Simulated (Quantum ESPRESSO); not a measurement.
**TaC under changes of volume**

One of the cells (10.985 Å³/atom); the others are scaled copies at fixed shape and fractional positions:

```
Ta C
1.0
     0.00000    2.22300    2.22300
     2.22300    0.00000    2.22300
     2.22300    2.22300    0.00000
Ta C
1 1
Direct
  0.00000 0.00000 0.00000
  0.50000 0.50000 0.50000
```

```yaml
Program: Quantum ESPRESSO 7.5
Functional: rev-vdW-DF2
Potentials_or_basis: PseudoDojo 0.4.1 SR PBE standard
Cutoff: 1116 eV
Density_cutoff: 4463 eV
k_mesh: 10 × 10 × 10
Occupations: fermi-dirac, width 0.05 eV
Spin: no spin polarisation
```

```csv
volume (Å³/atom),energy over the lowest point (meV/atom),pressure (GPa)
10.326,63.23,27.9
10.546,31.06,19.0
10.766,10.54,10.9
10.985,0.53,3.7
11.205,0.00,-2.9
11.425,?,?
11.645,23.75,-14.1
```

Problem. What does the run at 11.425 Å³/atom give?

Solution. Energy over the lowest point 8.02 meV/atom; pressure -8.8 GPa.

Worked out: A Birch-Murnaghan fit of order 3 (a polynomial in V^(-2/3)) to the other rows has its minimum at 11.11 Å³/atom with B0 = V·E''(V) = 329 GPa and B' = 4.1. It gives 8.00 meV/atom at 11.425 Å³/atom, against the run's 8.02, and -dE/dV = -8.7 GPa, against -8.8.

Energies are extrapolated to zero smearing.

Caveats: the potentials were made for another functional, which shifts forces and pressure.

Timing: 7 timed runs behind this (rev-vdW-DF2 single point; inputs of 2 atoms) took 73 to 78 s of wall time each (median 78 s), on one thread of Arm Neoverse V2. Launch command: `OMP_NUM_THREADS=1 pw.x -in pw.in > pw.out`. The hosts were shared with other jobs.
